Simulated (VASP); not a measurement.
SrTl under changes of volume

One of the cells (33.430 Å³/atom); the others are scaled copies at fixed shape and fractional positions:

```
Tl Sr
1.0
     4.05870    0.00000    0.00000
     0.00000    4.05870    0.00000
     0.00000    0.00000    4.05870
Tl Sr
1 1
Direct
  0.50000 0.50000 0.50000
  0.00000 0.00000 0.00000
```

```yaml
Program: VASP 6.6.1
Functional: PBE
Potentials_or_basis: VASP PAW PBE potentials, release 64 (Tl_d, Sr_sv)
Cutoff: 520 eV
k_mesh: 7 × 7 × 7
Occupations: fermi-dirac, width 0.05 eV
Spin: no spin polarisation
```

```tsv
volume (Å³/atom)	energy over the lowest point (meV/atom)	pressure (GPa)
30.808	?	?
31.463	25.44	3.0
32.119	14.96	2.2
33.430	2.77	0.9
34.085	0.36	0.3
34.741	0.00	-0.2
```

**Question.** What does the run at 30.808 Å³/atom give?

**Answer.** Energy over the lowest point 39.34 meV/atom; pressure 3.8 GPa.

Worked out: A Birch-Murnaghan fit of order 3 (a polynomial in V^(-2/3)) to the other rows has its minimum at 34.53 Å³/atom with B0 = V·E''(V) = 24 GPa and B' = 5.9. It gives 39.37 meV/atom at 30.808 Å³/atom, against the run's 39.34, and -dE/dV = 3.9 GPa, against 3.8.

Energies are extrapolated to zero smearing.

Time and hardware: 6 timed runs behind this (PBE equation of state; inputs of 2 atoms) took 17 to 21 s of wall time each (median 17 s), on one MPI rank of Intel Xeon Platinum 8488C (Sapphire Rapids). Launch command: `mpirun -np 1 vasp_std > vasp.out`. The hosts were shared with other jobs, which can slow a run.
